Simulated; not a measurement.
MgZnO2 (P3m1) from LDA to hybrids

All numbers come from a plane-wave code. No spin polarisation and no zero-point or thermal motion.

The cell is MgZnO2 (P3m1) from a database of computed structures; cell and atoms were relaxed with r2SCAN. The symmetry is P3m1 (No. 156, trigonal); a = 3.261 Å, c = 5.129 Å in the conventional setting, 11.81 Å³ an atom. Mg is surrounded by 4 O at 1.96–1.98 Å; Zn is surrounded by 4 O at 1.98 Å; O is surrounded by 3 Zn at 1.98 Å and 1 Mg at 1.98 Å; O is surrounded by 3 Mg at 1.96 Å and 1 Zn at 1.98 Å.

Relaxed lattice by functional, symmetry kept:
```csv
functional,k mesh,a (Å),c (Å),volume (Å³/atom)
PBE,12×12×4,3.299,5.204,12.26
r2SCAN,12×12×4,3.261,5.129,11.81
PBEsol,12×12×4,3.265,5.125,11.83
LDA,12×12×4,3.224,5.058,11.39
HSE06,6×6×4,3.266,5.140,11.87
```

Gaps on the r2SCAN cell, each the least over its mesh and the special points:
```csv
level,k mesh,gap (eV),kind,edges,least direct gap (eV),rough cost
LDA,12×12×6,1.75,direct,Γ,1.75,12 core-seconds
PBE,12×12×6,1.82,direct,Γ,1.82,14 core-seconds
r2SCAN,12×12×6,2.31,direct,Γ,2.31,27 core-seconds
HSE06,6×6×4,3.54,direct,Γ,3.54,100 core-seconds
DDH-PBE0,6×6×4,4.41,direct,Γ,4.41,3 core-minutes
PBE0,6×6×4,4.24,direct,Γ,4.24,90 core-seconds
LC-ωPBE,6×6×4 alone,8.81,direct,Γ,8.81,60 core-seconds
Hartree-Fock,6×6×4,12.22,direct,Γ,12.22,120 core-seconds
```
PBE: smearing of 0.02 eV; the others have fixed occupations.
Wave cutoffs: 420 eV, 500 eV (r2SCAN).
A mesh marked alone had no extra points solved.
Costs come from shared machines and give only the order; PBE's includes the band path. The runs had 2 threads of Arm Neoverse V2, with other jobs on the host.

HSE06 gives a direct gap of 3.54 eV at Γ. With r2SCAN, at Γ the top three valence levels group as 2+1 from the top, spread over 258 meV.

r2SCAN covers 29 % of the step from PBE to HSE06, while HSE06 needs about 3 times r2SCAN's cost (on a coarser mesh). All these functionals give a gap of the same kind, direct.

r2SCAN (ground state on 9×9×4): The clamped-ion dielectric constant comes out as 3.44 along x and y, 3.42 along z. Born charges, averaged over directions: Mg +1.88, Zn +2.02, O -2.04 to -1.86 e. PBE (ground state on 9×9×4): The clamped-ion dielectric constant comes out as 3.76 along x and y, 3.72 along z. Born charges, averaged over directions: Mg +1.88, Zn +2.03, O -2.06 to -1.86 e.

On the PBEsol cell (a = 3.265 Å, c = 5.125 Å), with PBEsol: All optical modes at Γ are real, from 128 to 532 cm⁻¹ without the longitudinal term; this says nothing of other wave vectors. With the long-range field the highest mode reaches 643 cm⁻¹. By the program's warning the force constants, and with them frequencies and ε⁰, aren't converged on this mesh. ε∞: 3.86 along x and y, 3.81 along z. With the ions relaxed, ε⁰ is 7.6 along x and y, 8.2 along z. Born charges, averaged over directions: Mg +1.88, Zn +2.03, O -2.06 to -1.85 e.

The meshes of the hybrids are coarse, so their gaps aren't converged to the digits shown.

The splittings at Γ are without spin-orbit coupling, which regroups them where it is of like size or larger.
